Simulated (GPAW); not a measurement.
TaCuN2:

```
Ta Cu N
1.0
     1.56800    0.90529    5.81267
    -1.56800    0.90529    5.81267
     0.00000   -1.81057    5.81267
Ta Cu N
1 1 2
Direct
  0.50000 0.50000 0.50000
  0.00000 0.00000 0.00000
  0.88100 0.88100 0.88100
  0.11900 0.11900 0.11900
```

Base run:

| Quantity | Value |
| --- | --- |
| Program | GPAW 26.7.0 |
| Functional | LDA |
| Potentials or basis | the program's PAW data sets (release 1.2.1) made for this functional |
| Cutoff | 800 eV |
| Basis | pw |
| k mesh | 7 × 7 × 7 |
| Occupations | fermi-dirac, width 0.05 eV |
| Spin | no spin polarisation |

Its results: band gap on the k mesh 1.01 eV, indirect (least direct gap 1.49 eV); pressure 11.0 GPa; largest force 6.170 eV/Å.

**Question.** The run is repeated on the same cell with these changes: cutoff from 800 eV to 600 eV; k mesh from 7 × 7 × 7 to 8 × 8 × 8. What comes out?

**Answer.** Band gap on the k mesh 0.90 eV, indirect (least direct gap 1.38 eV); pressure 5.6 GPa; largest force 6.165 eV/Å.

Caveats: spin-orbit coupling is left out, which moves the levels of the heavy elements; the mesh misses the band edges, which the band path finds closer together (some runs); forces of over 1 eV/Å show positions far from the minimum, so gaps and moduli don't describe the material at rest (some runs); the cutoff is short for stress and forces, so pressures can be off by a GPa or more (some runs).

Not every run made on this cell is shown here.

Wall-clock times with 4 atoms in the input: LDA single point, 3.4 min on one thread of Intel Xeon Platinum 8488C (Sapphire Rapids); LDA band structure, 10 min on one thread of Intel Xeon at 2.5 GHz (Skylake/Cascade Lake). The times give a sense of scale, and aren't a controlled comparison. The hosts were shared with other jobs, which can slow a run.
